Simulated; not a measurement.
## PbSe: levels along high-symmetry lines

```
CELL_PARAMETERS angstrom
0.00000 3.06215 3.06215
3.06215 0.00000 3.06215
3.06215 3.06215 0.00000
ATOMIC_POSITIONS crystal
Pb 0.00000 0.00000 0.00000
Se 0.50000 0.50000 0.50000
```

Atom numbers follow the list: Pb1, Se2.

The cell is COD entry 9008695, as deposited and not checked against the literature; nothing was relaxed.

No spin–orbit coupling, which matters for the heavy atoms here.

Computed with DFT, PBE, all-electron LAPW, scalar-relativistic.

Numerical set-up: a Γ-centred 9×9×9 k mesh, Fermi–Dirac smearing of 0.01 eV, basis error target 0.25 meV/atom, no spin polarisation.

Points in fractions of the reciprocal vectors of this cell: Γ (0, 0, 0), X (0.5, 0, 0.5), U (0.625, 0.25, 0.625), K (0.375, 0.375, 0.75), L (0.5, 0.5, 0.5), W (0.5, 0.25, 0.75). The path joins them by straight lines in the order Γ–X–U–K–Γ–L–W–X; legs that retrace an earlier one aren't tabulated. Energies are in eV from the top of the valence band.

(1) Is there a gap, and where are the band edges?

(2) List the levels between -14 and 6.5 eV at the symmetry points.

## Answers

(1) 0.29 eV, direct at L (0.5, 0.5, 0.5) (so small a gap may close at points that the mesh and path miss).

(2) 
Γ: -13.59, -6.30, -1.88 (×3), 4.70 (×3)
X: -12.16, -7.37, -4.98, -3.23 (×2), 3.70, 5.60 (×2), 6.03
U: -12.17, -8.03, -4.57, -2.73, -2.39, 3.39, 4.01, 5.43, 5.82
K: -12.17, -8.03, -4.57, -2.73, -2.39, 3.39, 4.01, 5.43, 5.82
L: -12.53, -8.79, -1.47 (×2), 0.00, 0.29, 1.70 (×2)
W: -12.13, -8.00, -4.23 (×2), -0.80, 1.89, 4.94 (×2)

The run behind this (2 atoms in its input) needed 51 s of wall time on one thread (processor not recorded). The program was a development build.
